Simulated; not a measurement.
# YOF: the cell at several levels of theory, part 3 of 4

Plane waves. Earlier steps stand in the parts before.

### 4 Relaxing with PBEsol

Start: the result of step 2.

The input, input.yaml:

```yaml
crystal:
  lattice:
    - [3.8597822719, 0.0, 0.0]
    - [0.0, 3.8597822719, 0.0]
    - [0.0, 0.0, 5.499724159]
  atoms:
    - { symbol: "Y", position: [0.5, 0.0, 0.7095573202] }
    - { symbol: "Y", position: [0.0, 0.5, 0.2904426798] }
    - { symbol: O, position: [0.0, 0.0, 0.5] }
    - { symbol: O, position: [0.5, 0.5, 0.5] }
    - { symbol: F, position: [0.5, 0.5, 0.0] }
    - { symbol: F, position: [0.0, 0.0, 0.0] }
kpoints:
  mp_grid: { grid: [6, 6, 4] }
hamiltonian:
  xc: pbesol
scf:
  occupations: { method: fermi_dirac, width: 0.02 }
relax:
  f_tol: 0.005
  cell: {}
```

Launch:

```bash
dft run input.yaml --threads 4 --pin off --max-ram 5529MiB --backend cpu --events-out ev --progress --plain --runs-dir out
```

Output:

```text
Warning: RAYON_NUM_THREADS=4 ignored (pool sized by the plan → 4); use --threads N
Engine: dft, aarch64-unknown-linux-gnu
Pseudopotentials: kind: paw
Pseudopotential: Y, paw, valence charge 11, recommended cutoff 420 eV (normal), Y.paw
Pseudopotential: O, paw, valence charge 6, recommended cutoff 420 eV (normal), O.paw
Pseudopotential: F, paw, valence charge 7, recommended cutoff 420 eV (normal), F.paw
Functional definition: PBEsol
  exchange = pbesol_x
  correlation = pbesol_c
Crystal: 6 atoms, lattice volume = 81.934 Å³
Basis set: ecut = 420 eV, 1627 PW (Γ), exchange–correlation on 54×54×80 points (8 copies of the dense FFT grid, shifted against one another)
Bands: 30, of which v1, the nominal top of the filled ones, is band 24 counted from 1 (23 counted from 0)
Symmetry: 16 space group operations
Space group: P4/nmm (ITA 129), of the structure as read, at distance tolerance 4.3e-5 Å
k-points: 30 of 144
Non-local potential: Y, projectors of the file, l = 0: 3, l = 1: 2, l = 2: 2, l = 3: 1
Non-local potential: O, projectors of the file, l = 0: 2, l = 1: 2, l = 2: 1
Non-local potential: F, projectors of the file, l = 0: 2, l = 1: 2, l = 2: 1
PAW form: soft (Blöchl's): semilocal exchange-correlation on the pseudo side does not see the compensation charge
PAW frozen core: Y, regenerated for the run's functional, and the local potential with it (the file was generated under x = pbe(κ = 0.804, μ = 0.2195149727645171), c = pbe(β = 0.06672455060314922))
PAW frozen core: O, regenerated for the run's functional, and the local potential with it (the file was generated under x = pbe(κ = 0.804, μ = 0.2195149727645171), c = pbe(β = 0.06672455060314922))
PAW frozen core: F, regenerated for the run's functional, and the local potential with it (the file was generated under x = pbe(κ = 0.804, μ = 0.2195149727645171), c = pbe(β = 0.06672455060314922))
PAW one-centre angular grid: Y, 590 points (default); XC on 64 Gauss nodes
PAW one-centre angular grid: O, 110 points (default); XC on 64 Gauss nodes
PAW one-centre angular grid: F, 110 points (default); XC on 64 Gauss nodes
Initial density: superposition of atomic densities (neutral atoms: chi_scale 0, normalization atom), corrected by the library's trained network
Initial wavefunctions: pseudopotential atomic-orbital guess
Functional: x = pbesol(κ = 0.804, μ = 0.12345679012345678), c = pbesol(β = 0.046)
SCF iter   1: F=—  HF=-10325.576147 eV  |F-HF|=—  |Δ(HF+E_count)|=         —  Δρ=1.60e-2  dr2=1.62e-1  ethr=1.77e-3  ⟨swp⟩=5.6  Hψ=3795  notcnv=0
preconditioner: auto → Resta (q_TF=auto, 2.496 Å⁻¹)  ε∞=3.7  [insulator: Δε(μ)=4.736 eV  Ē_g=16.614 eV  σ=0.020 eV  W_gap=1.00  n_scr=20 (ndim 8)  ℏωp=27.2 eV  f_vac=0.069  D(μ)=0.00/eV (n_scr^D=0)  ε∞_Penn≈3.7]
SCF iter   2: F=—  HF=-10325.536575 eV  |F-HF|=—  |Δ(HF+E_count)|=   3.96e-2  Δρ=4.05e-3  dr2=6.90e-3  ethr=3.38e-4  ⟨swp⟩=2.0  Hψ=1673  notcnv=0  defer=47
SCF iter   3: F=—  HF=-10325.535291 eV  |F-HF|=—  |Δ(HF+E_count)|=   1.28e-3  Δρ=1.20e-3  dr2=5.94e-4  ethr=1.44e-5  ⟨swp⟩=2.0  Hψ=1390  notcnv=0  defer=49
SCF iter   4: F=—  HF=-10325.535531 eV  |F-HF|=—  |Δ(HF+E_count)|=   2.40e-4  Δρ=5.52e-4  dr2=1.83e-4  ethr=1.24e-6  ⟨swp⟩=2.0  Hψ=1259  notcnv=0  defer=49
SCF iter   5: F=—  HF=-10325.535522 eV  |F-HF|=—  |Δ(HF+E_count)|=   9.68e-6  Δρ=8.72e-5  dr2=6.16e-6  ethr=3.82e-7  ⟨swp⟩=2.0  Hψ=1208  notcnv=0  defer=49
SCF iter   6: F=—  HF=-10325.535508 eV  |F-HF|=—  |Δ(HF+E_count)|=   1.36e-5  Δρ=2.80e-5  dr2=5.55e-7  ethr=1.28e-8  ⟨swp⟩=2.0  Hψ=1511  notcnv=0  defer=49
SCF iter   7: F=-10325.535509 eV  HF=-10325.535508 eV  |F-HF|=6.23e-8  |Δ(HF+E_count)|=   4.82e-7  Δρ=5.61e-6  dr2=3.49e-8  ethr=2.08e-10  ⟨swp⟩=4.0  Hψ=2865  notcnv=0
SCF 1 converged in 7 iterations: F = -10325.535509 eV  dr2 = 3.49e-8
relax step   1: F+E_penalty+E_count = -10325.53550855 eV  Δ(F+E_penalty+E_count) = +0.000e0 eV  max|allowed force component| = 9.232e-2 eV/Å  Δτ_max = 0.0000 Å  P = -5.036 GPa  Ω = 81.934 Å³  (7 SCF iters, dr2 threshold 1.00e-7 eV, accepted)
Crystal: 6 atoms, lattice volume = 77.567 Å³
Basis set: ecut = 420 eV, 1489 PW (Γ), exchange–correlation on 54×54×80 points (8 copies of the dense FFT grid, shifted against one another)
Initial density: handed on by an earlier stage of this run
Initial wavefunctions: those handed on with the density
iter 1 solved again at ethr=1.73e-4 eV; its pass at ethr=3.10e-3 eV (dr2=8.30e-2 eV) is discarded
SCF iter   1: F=—  HF=-10325.616962 eV  |F-HF|=—  |Δ(HF+E_count)|=         —  Δρ=8.26e-3  dr2=8.33e-2  ethr=1.73e-4  ⟨swp⟩=1.0  Hψ=4539  notcnv=0
preconditioner: auto → Resta (q_TF=auto, 2.519 Å⁻¹)  ε∞=3.7  [insulator: Δε(μ)=5.313 eV  Ē_g=16.972 eV  σ=0.020 eV  W_gap=1.00  n_scr=20 (ndim 8)  ℏωp=28.0 eV  f_vac=0.049  D(μ)=0.00/eV (n_scr^D=0)  ε∞_Penn≈3.7]
SCF iter   2: F=—  HF=-10325.596272 eV  |F-HF|=—  |Δ(HF+E_count)|=   2.07e-2  Δρ=4.21e-3  dr2=1.41e-2  ethr=1.73e-4  ⟨swp⟩=2.1  Hψ=1443  notcnv=0
SCF iter   3: F=—  HF=-10325.592727 eV  |F-HF|=—  |Δ(HF+E_count)|=   3.54e-3  Δρ=1.83e-3  dr2=6.04e-3  ethr=2.94e-5  ⟨swp⟩=2.7  Hψ=1533  notcnv=0  defer=48
SCF iter   4: F=—  HF=-10325.590809 eV  |F-HF|=—  |Δ(HF+E_count)|=   1.92e-3  Δρ=7.14e-4  dr2=2.29e-4  ethr=1.26e-5  ⟨swp⟩=2.1  Hψ=1522  notcnv=0  defer=48
SCF iter   5: F=—  HF=-10325.590866 eV  |F-HF|=—  |Δ(HF+E_count)|=   5.64e-5  Δρ=3.47e-4  dr2=8.29e-5  ethr=4.78e-7  ⟨swp⟩=2.0  Hψ=1511  notcnv=0  defer=48
SCF iter   6: F=—  HF=-10325.590878 eV  |F-HF|=—  |Δ(HF+E_count)|=   1.28e-5  Δρ=1.11e-4  dr2=1.03e-5  ethr=1.73e-7  ⟨swp⟩=2.0  Hψ=1128  notcnv=0  defer=48
SCF iter   7: F=-10325.590886 eV  HF=-10325.590886 eV  |F-HF|=3.92e-7  |Δ(HF+E_count)|=   7.52e-6  Δρ=2.16e-5  dr2=4.33e-7  ethr=1.25e-9  ⟨swp⟩=3.4  Hψ=3568  notcnv=0
SCF 2 converged in 7 iterations: F = -10325.590886 eV  dr2 = 4.33e-7
relax step   2: F+E_penalty+E_count = -10325.59088640 eV  Δ(F+E_penalty+E_count) = -5.538e-2 eV  max|allowed force component| = 1.061e-1 eV/Å  Δτ_max = 0.0185 Å  P = +2.253 GPa  Ω = 77.567 Å³  energy of the carried Pulay correction = +1.699e-2 eV  (7 SCF iters, dr2 threshold 6.00e-7 eV, accepted)
Crystal: 6 atoms, lattice volume = 78.951 Å³
Basis set: ecut = 420 eV, 1531 PW (Γ), exchange–correlation on 54×54×80 points (8 copies of the dense FFT grid, shifted against one another)
iter 1 solved again at ethr=1.71e-5 eV; its pass at ethr=3.10e-3 eV (dr2=8.23e-3 eV) is discarded
SCF iter   1: F=—  HF=-10325.598088 eV  |F-HF|=—  |Δ(HF+E_count)|=         —  Δρ=2.57e-3  dr2=8.20e-3  ethr=1.71e-5  ⟨swp⟩=1.3  Hψ=4696  notcnv=0
preconditioner: auto → Resta (q_TF=auto, 2.511 Å⁻¹)  ε∞=3.7  [insulator: Δε(μ)=5.001 eV  Ē_g=16.946 eV  σ=0.020 eV  W_gap=1.00  n_scr=20 (ndim 8)  ℏωp=27.7 eV  f_vac=0.066  D(μ)=0.00/eV (n_scr^D=0)  ε∞_Penn≈3.7]
SCF iter   2: F=—  HF=-10325.596067 eV  |F-HF|=—  |Δ(HF+E_count)|=   2.02e-3  Δρ=1.46e-3  dr2=1.67e-3  ethr=1.71e-5  ⟨swp⟩=2.0  Hψ=1431  notcnv=0
SCF iter   3: F=—  HF=-10325.595688 eV  |F-HF|=—  |Δ(HF+E_count)|=   3.79e-4  Δρ=6.56e-4  dr2=6.98e-4  ethr=3.48e-6  ⟨swp⟩=2.1  Hψ=1262  notcnv=0
SCF iter   4: F=—  HF=-10325.595514 eV  |F-HF|=—  |Δ(HF+E_count)|=   1.74e-4  Δρ=2.57e-4  dr2=3.23e-5  ethr=1.45e-6  ⟨swp⟩=2.3  Hψ=1499  notcnv=0
SCF iter   5: F=—  HF=-10325.595511 eV  |F-HF|=—  |Δ(HF+E_count)|=   2.83e-6  Δρ=1.21e-4  dr2=1.08e-5  ethr=6.72e-8  ⟨swp⟩=2.0  Hψ=1437  notcnv=0
SCF iter   6: F=—  HF=-10325.595513 eV  |F-HF|=—  |Δ(HF+E_count)|=   1.89e-6  Δρ=3.95e-5  dr2=1.40e-6  ethr=2.25e-8  ⟨swp⟩=2.0  Hψ=1216  notcnv=0
SCF iter   7: F=-10325.595514 eV  HF=-10325.595514 eV  |F-HF|=7.20e-8  |Δ(HF+E_count)|=   1.01e-6  Δρ=8.00e-6  dr2=6.40e-8  ethr=1.25e-9  ⟨swp⟩=4.0  Hψ=2868  notcnv=0
SCF 3 converged in 7 iterations: F = -10325.595514 eV  dr2 = 6.40e-8
relax step   3: F+E_penalty+E_count = -10325.59551387 eV  Δ(F+E_penalty+E_count) = -4.627e-3 eV  max|allowed force component| = 3.621e-2 eV/Å  Δτ_max = 0.0110 Å  P = -0.071 GPa  Ω = 78.951 Å³  energy of the carried Pulay correction = +1.151e-2 eV  (7 SCF iters, dr2 threshold 6.00e-7 eV, accepted)
Crystal: 6 atoms, lattice volume = 78.894 Å³
Basis set: ecut = 420 eV, 1523 PW (Γ), exchange–correlation on 54×54×80 points (8 copies of the dense FFT grid, shifted against one another)
iter 1 solved again at ethr=5.67e-8 eV; its pass at ethr=3.10e-3 eV (dr2=2.72e-5 eV) is discarded
SCF iter   1: F=—  HF=-10325.595849 eV  |F-HF|=—  |Δ(HF+E_count)|=         —  Δρ=2.36e-4  dr2=3.18e-5  ethr=5.67e-8  ⟨swp⟩=3.2  Hψ=4929  notcnv=0
preconditioner: auto → Resta (q_TF=auto, 2.511 Å⁻¹)  ε∞=3.7  [insulator: Δε(μ)=5.055 eV  Ē_g=16.929 eV  σ=0.020 eV  W_gap=1.00  n_scr=20 (ndim 8)  ℏωp=27.7 eV  f_vac=0.060  D(μ)=0.00/eV (n_scr^D=0)  ε∞_Penn≈3.7]
SCF iter   2: F=—  HF=-10325.595835 eV  |F-HF|=—  |Δ(HF+E_count)|=   1.39e-5  Δρ=1.32e-4  dr2=9.41e-6  ethr=5.67e-8  ⟨swp⟩=2.0  Hψ=1098  notcnv=0
SCF iter   3: F=—  HF=-10325.595834 eV  |F-HF|=—  |Δ(HF+E_count)|=   6.83e-7  Δρ=5.92e-5  dr2=2.60e-6  ethr=1.96e-8  ⟨swp⟩=2.2  Hψ=1484  notcnv=0
SCF iter   4: F=—  HF=-10325.595834 eV  |F-HF|=—  |Δ(HF+E_count)|=   3.54e-7  Δρ=1.27e-5  dr2=1.91e-7  ethr=5.41e-9  ⟨swp⟩=2.1  Hψ=1290  notcnv=0
SCF iter   5: F=-10325.595834 eV  HF=-10325.595834 eV  |F-HF|=1.96e-8  |Δ(HF+E_count)|=   5.58e-8  Δρ=7.42e-6  dr2=3.59e-8  ethr=2.95e-10  ⟨swp⟩=4.0  Hψ=2935  notcnv=0
SCF 4 converged in 5 iterations: F = -10325.595834 eV  dr2 = 3.59e-8
relax step   4: F+E_penalty+E_count = -10325.59583402 eV  Δ(F+E_penalty+E_count) = -3.201e-4 eV  max|allowed force component| = 1.241e-3 eV/Å  Δτ_max = 0.0016 Å  P = -0.038 GPa  Ω = 78.894 Å³  energy of the carried Pulay correction = +1.173e-2 eV  (5 SCF iters, dr2 threshold 1.42e-7 eV, accepted)
Crystal: 6 atoms, lattice volume = 78.879 Å³
iter 1 solved again at ethr=4.57e-9 eV; its pass at ethr=3.10e-3 eV (dr2=2.20e-6 eV) is discarded
SCF iter   1: F=—  HF=-10325.595930 eV  |F-HF|=—  |Δ(HF+E_count)|=         —  Δρ=6.79e-5  dr2=1.54e-6  ethr=4.57e-9  ⟨swp⟩=3.0  Hψ=4917  notcnv=0
preconditioner: auto → Resta (q_TF=auto, 2.512 Å⁻¹)  ε∞=3.7  [insulator: Δε(μ)=5.055 eV  Ē_g=16.931 eV  σ=0.020 eV  W_gap=1.00  n_scr=20 (ndim 8)  ℏωp=27.7 eV  f_vac=0.060  D(μ)=0.00/eV (n_scr^D=0)  ε∞_Penn≈3.7]
SCF iter   2: F=—  HF=-10325.595921 eV  |F-HF|=—  |Δ(HF+E_count)|=   9.25e-6  Δρ=3.54e-5  dr2=4.19e-7  ethr=3.22e-9  ⟨swp⟩=2.5  Hψ=1520  notcnv=0
SCF iter   3: F=—  HF=-10325.595921 eV  |F-HF|=—  |Δ(HF+E_count)|=   1.15e-7  Δρ=1.03e-5  dr2=6.46e-8  ethr=8.73e-10  ⟨swp⟩=2.0  Hψ=1468  notcnv=0
SCF iter   4: F=-10325.595921 eV  HF=-10325.595921 eV  |F-HF|=3.08e-9  |Δ(HF+E_count)|=   3.07e-9  Δρ=3.19e-6  dr2=6.94e-9  ethr=5.25e-11  ⟨swp⟩=4.0  Hψ=2874  notcnv=0
SCF 5 converged in 4 iterations: F = -10325.595921 eV  dr2 = 6.94e-9
relax step   5: F+E_penalty+E_count = -10325.59592066 eV  Δ(F+E_penalty+E_count) = -8.665e-5 eV  max|allowed force component| = 5.259e-3 eV/Å  Δτ_max = 0.0002 Å  P = -0.009 GPa  Ω = 78.879 Å³  energy of the carried Pulay correction = +1.179e-2 eV  (4 SCF iters, dr2 threshold 2.52e-8 eV, accepted)
Crystal: 6 atoms, lattice volume = 78.878 Å³
iter 1 solved again at ethr=1.25e-9 eV; its pass at ethr=3.10e-3 eV (dr2=5.99e-7 eV) is discarded
SCF iter   1: F=—  HF=-10325.595937 eV  |F-HF|=—  |Δ(HF+E_count)|=         —  Δρ=2.71e-5  dr2=5.36e-7  ethr=1.25e-9  ⟨swp⟩=2.0  Hψ=4317  notcnv=0
preconditioner: auto → Resta (q_TF=auto, 2.512 Å⁻¹)  ε∞=3.7  [insulator: Δε(μ)=5.057 eV  Ē_g=16.932 eV  σ=0.020 eV  W_gap=1.00  n_scr=20 (ndim 8)  ℏωp=27.7 eV  f_vac=0.060  D(μ)=0.00/eV (n_scr^D=0)  ε∞_Penn≈3.7]
SCF iter   2: F=—  HF=-10325.595928 eV  |F-HF|=—  |Δ(HF+E_count)|=   9.25e-6  Δρ=1.12e-5  dr2=6.72e-8  ethr=1.12e-9  ⟨swp⟩=2.0  Hψ=1399  notcnv=0
SCF iter   3: F=—  HF=-10325.595928 eV  |F-HF|=—  |Δ(HF+E_count)|=   1.41e-8  Δρ=4.78e-6  dr2=1.54e-8  ethr=1.40e-10  ⟨swp⟩=2.0  Hψ=1459  notcnv=0
SCF iter   4: F=-10325.595928 eV  HF=-10325.595928 eV  |F-HF|=6.09e-10  |Δ(HF+E_count)|=   1.08e-9  Δρ=1.23e-6  dr2=8.00e-10  ethr=3.60e-12  ⟨swp⟩=3.0  Hψ=3678  notcnv=0
SCF 6 converged in 4 iterations: F = -10325.595928 eV  dr2 = 8.00e-10
relax step   6: F+E_penalty+E_count = -10325.59592786 eV  Δ(F+E_penalty+E_count) = -7.197e-6 eV  max|allowed force component| = 1.953e-5 eV/Å  Δτ_max = 0.0002 Å  P = -0.000 GPa  Ω = 78.878 Å³  energy of the carried Pulay correction = +1.180e-2 eV  (4 SCF iters, dr2 threshold 1.73e-9 eV, accepted)
Initial wavefunctions: pseudopotential atomic-orbital guess (no wavefunctions were taken with the density)
iter 1 solved again at ethr=7.93e-8 eV; its pass at ethr=3.10e-3 eV (dr2=3.81e-5 eV) is discarded
SCF iter   1: F=—  HF=-10325.586556 eV  |F-HF|=—  |Δ(HF+E_count)|=         —  Δρ=3.31e-4  dr2=1.25e-5  ethr=7.93e-8  ⟨swp⟩=3.0  Hψ=6242  notcnv=0
preconditioner: auto → Resta (q_TF=auto, 2.512 Å⁻¹)  ε∞=3.7  [insulator: Δε(μ)=5.056 eV  Ē_g=16.931 eV  σ=0.020 eV  W_gap=1.00  n_scr=20 (ndim 8)  ℏωp=27.7 eV  f_vac=0.060  D(μ)=0.00/eV (n_scr^D=0)  ε∞_Penn≈3.7]
SCF iter   2: F=—  HF=-10325.586554 eV  |F-HF|=—  |Δ(HF+E_count)|=   1.30e-6  Δρ=1.49e-4  dr2=3.40e-6  ethr=2.60e-8  ⟨swp⟩=2.0  Hψ=1560  notcnv=0
SCF iter   3: F=—  HF=-10325.586557 eV  |F-HF|=—  |Δ(HF+E_count)|=   2.83e-6  Δρ=6.30e-5  dr2=3.87e-7  ethr=7.09e-9  ⟨swp⟩=2.0  Hψ=1216  notcnv=0
SCF iter   4: F=—  HF=-10325.586558 eV  |F-HF|=—  |Δ(HF+E_count)|=   5.92e-7  Δρ=6.08e-6  dr2=1.64e-8  ethr=8.07e-10  ⟨swp⟩=2.0  Hψ=1344  notcnv=0
SCF iter   5: F=—  HF=-10325.586558 eV  |F-HF|=—  |Δ(HF+E_count)|=   3.16e-9  Δρ=1.24e-6  dr2=7.14e-10  ethr=3.43e-11  ⟨swp⟩=2.0  Hψ=1312  notcnv=0
SCF iter   6: F=-10325.586558 eV  HF=-10325.586558 eV  |F-HF|=1.82e-11  |Δ(HF+E_count)|=  5.95e-10  Δρ=1.80e-7  dr2=3.38e-11  ethr=1.00e-12  ⟨swp⟩=2.9  Hψ=3426  notcnv=0
SCF 7 converged in 6 iterations: F = -10325.586558 eV  dr2 = 3.38e-11
relax step   7: F+E_penalty+E_count = -10325.58655769 eV  Δ(F+E_penalty+E_count) = +9.370e-3 eV  max|allowed force component| = 1.983e-4 eV/Å  Δτ_max = 0.0000 Å  P = -0.246 GPa  Ω = 78.878 Å³  stress off target by 2.52e-1 GPa  SCF on the basis re-selected at this cell (its energy is not comparable with the rows above)  (6 SCF iters)
basis re-selected at this cell: Δ(F+E_penalty+E_count) = +9.370e-3 eV, ΔP = -0.246 GPa vs the last step (what re-selecting the basis moved, of the pressure what is left beyond the Pulay correction that the steps carried, after the strain that the cell walked since its last selection, with what the two solves' SCF thresholds leave and, on support functions, any second-order correction that the steps lacked; it is no measure of the basis error at this ecutwfc). This SCF's stress stands 2.52e-1 GPa from its target on what of the cell is left free (relax.cell.stress_tol is 5.00e-2 GPa) and its largest allowed force component is 1.98e-4 eV/Å (relax.f_tol is 5.00e-3 eV/Å): not within both, so this SCF does not close the relaxation
Crystal: 6 atoms, lattice volume = 78.740 Å³
iter 1 solved again at ethr=1.85e-7 eV; its pass at ethr=3.10e-3 eV (dr2=8.88e-5 eV) is discarded
SCF iter   1: F=—  HF=-10325.587237 eV  |F-HF|=—  |Δ(HF+E_count)|=         —  Δρ=2.68e-4  dr2=8.87e-5  ethr=1.85e-7  ⟨swp⟩=2.8  Hψ=4308  notcnv=0
preconditioner: auto → Resta (q_TF=auto, 2.512 Å⁻¹)  ε∞=3.7  [insulator: Δε(μ)=5.070 eV  Ē_g=16.939 eV  σ=0.020 eV  W_gap=1.00  n_scr=20 (ndim 8)  ℏωp=27.8 eV  f_vac=0.060  D(μ)=0.00/eV (n_scr^D=0)  ε∞_Penn≈3.7]
SCF iter   2: F=—  HF=-10325.587208 eV  |F-HF|=—  |Δ(HF+E_count)|=   2.91e-5  Δρ=1.38e-4  dr2=1.52e-5  ethr=1.85e-7  ⟨swp⟩=2.0  Hψ=1284  notcnv=0
SCF iter   3: F=—  HF=-10325.587204 eV  |F-HF|=—  |Δ(HF+E_count)|=   3.67e-6  Δρ=5.93e-5  dr2=6.47e-6  ethr=3.16e-8  ⟨swp⟩=2.3  Hψ=1129  notcnv=0
SCF iter   4: F=—  HF=-10325.587202 eV  |F-HF|=—  |Δ(HF+E_count)|=   1.87e-6  Δρ=2.58e-5  dr2=2.84e-7  ethr=1.35e-8  ⟨swp⟩=2.2  Hψ=1457  notcnv=0
SCF iter   5: F=-10325.587202 eV  HF=-10325.587202 eV  |F-HF|=1.09e-11  |Δ(HF+E_count)|=   5.73e-8  Δρ=1.07e-5  dr2=8.83e-8  ethr=3.30e-10  ⟨swp⟩=4.0  Hψ=2844  notcnv=0
SCF 8 converged in 5 iterations: F = -10325.587202 eV  dr2 = 8.83e-8
relax step   8: F+E_penalty+E_count = -10325.58720222 eV  Δ(F+E_penalty+E_count) = -6.445e-4 eV  max|allowed force component| = 5.329e-5 eV/Å  Δτ_max = 0.0006 Å  P = -0.005 GPa  Ω = 78.740 Å³  energy of the carried Pulay correction = +5.362e-4 eV  (5 SCF iters, dr2 threshold 1.58e-7 eV, accepted)
iter 1 solved again at ethr=2.90e-8 eV; its pass at ethr=3.10e-3 eV (dr2=1.39e-5 eV) is discarded
SCF iter   1: F=—  HF=-10325.586438 eV  |F-HF|=—  |Δ(HF+E_count)|=         —  Δρ=2.49e-5  dr2=1.05e-7  ethr=2.90e-8  ⟨swp⟩=3.0  Hψ=6395  notcnv=0
preconditioner: auto → Resta (q_TF=auto, 2.512 Å⁻¹)  ε∞=3.7  [insulator: Δε(μ)=5.062 eV  Ē_g=16.941 eV  σ=0.020 eV  W_gap=1.00  n_scr=20 (ndim 8)  ℏωp=27.8 eV  f_vac=0.060  D(μ)=0.00/eV (n_scr^D=0)  ε∞_Penn≈3.7]
SCF iter   2: F=—  HF=-10325.586431 eV  |F-HF|=—  |Δ(HF+E_count)|=   6.50e-6  Δρ=1.30e-5  dr2=3.89e-8  ethr=2.19e-10  ⟨swp⟩=2.0  Hψ=1556  notcnv=0
SCF iter   3: F=—  HF=-10325.586431 eV  |F-HF|=—  |Δ(HF+E_count)|=   4.35e-8  Δρ=2.79e-6  dr2=4.32e-9  ethr=8.11e-11  ⟨swp⟩=2.0  Hψ=1200  notcnv=0
SCF iter   4: F=—  HF=-10325.586431 eV  |F-HF|=—  |Δ(HF+E_count)|=   1.09e-9  Δρ=9.56e-7  dr2=8.58e-10  ethr=9.01e-12  ⟨swp⟩=2.0  Hψ=1470  notcnv=0
SCF iter   5: F=—  HF=-10325.586431 eV  |F-HF|=—  |Δ(HF+E_count)|=   1.41e-9  Δρ=3.37e-7  dr2=8.39e-11  ethr=1.79e-12  ⟨swp⟩=2.0  Hψ=1454  notcnv=0
SCF iter   6: F=-10325.586431 eV  HF=-10325.586431 eV  |F-HF|=1.09e-11  |Δ(HF+E_count)|=  1.31e-10  Δρ=2.00e-7  dr2=1.23e-11  ethr=1.00e-12  ⟨swp⟩=4.0  Hψ=2827  notcnv=0
SCF 9 converged in 6 iterations: F = -10325.586431 eV  dr2 = 1.23e-11
relax step   9: F+E_penalty+E_count = -10325.58643130 eV  Δ(F+E_penalty+E_count) = +7.709e-4 eV  max|allowed force component| = 1.315e-4 eV/Å  Δτ_max = 0.0000 Å  P = -0.013 GPa  Ω = 78.740 Å³  stress off target by 1.37e-2 GPa  SCF on the basis re-selected at this cell (its energy is not comparable with the rows above)  (6 SCF iters)
basis re-selected at this cell: Δ(F+E_penalty+E_count) = +7.709e-4 eV, ΔP = -0.008 GPa vs the last step (what re-selecting the basis moved, of the pressure what is left beyond the Pulay correction that the steps carried, after the strain that the cell walked since its last selection, with what the two solves' SCF thresholds leave and, on support functions, any second-order correction that the steps lacked; it is no measure of the basis error at this ecutwfc). This SCF's stress stands 1.37e-2 GPa from its target on what of the cell is left free (relax.cell.stress_tol is 5.00e-2 GPa) and its largest allowed force component is 1.31e-4 eV/Å (relax.f_tol is 5.00e-3 eV/Å): within both
SCF converged after 6 iterations
Free energy (F): -10325.586431 eV
Harris-Foulkes:  -10325.586431 eV  (|F-HF|=1.09e-11)
Internal energy: -10325.586431 eV  (E = F + TS)
E sigma→0 (E₀):  -10325.586431 eV
Fermi energy:    10.880578 eV
--- Per-component energies (eV) ---
  E_band       = -210.251639
  E_kinetic    = 1379.002935
  E_local      = -2757.528765  (includes V_loc(G=0)·N_el)
  E_nonlocal   = 346.411304
  E_hartree    = 963.815368
  E_xc         = -651.763343
  E_vxc        = -793.284341  (∫ρ·V_xc dr)
  E_paw        = -6239.095250  (= ΣΔE_a)
  E_vpaw       = -312.492469  (= ΣTr[D̂ρ^β])
  E_aug_tail   = 0.008973  (compensation charges beyond the density's cutoff)
  E_ewald      = -3366.890660
  E_core_change = 0.453007  (= ΣΔE_core)
  E_smearing   = -0.000000  (= −TS)
  E_closure    = 0.000000  (closes the sum)
  Σ components = -10325.586431   (vs F -10325.586431, Δ=0.00e0)
--- Forces (eV/Å), atoms counted from 1 ---
  atom   1  Y      0.00000000     0.00000000     0.00013148
  atom   2  Y     -0.00000000     0.00000000    -0.00013148
  atom   3  O      0.00000000     0.00000000    -0.00000000
  atom   4  O     -0.00000000     0.00000000     0.00000000
  atom   5  F      0.00000000     0.00000000     0.00000000
  atom   6  F     -0.00000000     0.00000000     0.00000000
  max |Σ_I F_I| component: 6.97e-18 eV/Å
--- Stress (GPa, compression-positive) ---
       -0.012334       0.000000       0.000000
        0.000000      -0.012334       0.000000
        0.000000       0.000000      -0.013678
  P = ⅓ Tr σ = -0.0128 GPa (-0.128 kbar)
--- Relaxed structure (7 steps of the walk, 7 accepted, 2 SCFs on fresh bases) ---
  F+E_penalty+E_count = -10325.58643130 eV   max|allowed force component| = 1.315e-4 eV/Å   (the final SCF, on the basis selected at the relaxed cell)
  cell:  # Å, volume = 78.7400 Å³
    - [3.8108926445570073, 6.946350623746817e-34, 0.0]
    - [5.234834011928544e-34, 3.8108926445570073, 0.0]
    - [0.0, 0.0, 5.421784321867723]
  atoms:
    - { symbol: Y, position: [0.5, 5.814863090878951e-35, 0.7113385593875576] }
    - { symbol: Y, position: [2.8697486337890867e-34, 0.5, 0.2886614406124424] }
    - { symbol: O, position: [8.660572625856583e-35, 8.251258240688565e-36, 0.5000000000000001] }
    - { symbol: O, position: [0.5, 0.5, 0.5000000000000001] }
    - { symbol: F, position: [0.5, 0.5, -4.599876277418305e-20] }
    - { symbol: F, position: [-5.109445481837407e-34, -9.134857548352854e-35, -4.599876277418304e-20] }
```

It took 10 s on 4 threads of Arm Neoverse V1, shared host; peak memory 0.42 GiB.

Step by step:

```csv
step,energy change (meV/atom),largest force (eV/Å),pressure (GPa),volume (Å³/atom)
1,0.0,0.0923,-5.04,13.656
2,-9.2,0.1061,2.25,12.928
3,-10.0,0.0362,-0.07,13.158
4,-10.1,0.0012,-0.04,13.149
5,-10.1,0.0053,-0.01,13.147
6,-10.1,0.0000,0.00,13.146
7,-8.5,0.0002,-0.25,13.146
8,-8.6,0.0001,0.00,13.123
9,-8.5,0.0001,-0.01,13.123
```

Steps 7, 9 solve the same cell on a plane-wave basis chosen anew, so the energy can jump there without a move.

The table lists every geometry solved, with passes on a fresh basis, whose energies don't compare exactly with the rows above.

|  | before | after | change |
| --- | --- | --- | --- |
| a (Å) | 3.860 | 3.811 | -1.27 % |
| c (Å) | 5.500 | 5.422 | -1.42 % |
| volume (Å³/atom) | 13.656 | 13.123 | -3.90 % |
| shortest distance (Å) | 2.248 | 2.223 | -1.09 % |
| space group | P4/nmm | P4/nmm | same |

(Part 3 of 4 ends here.)
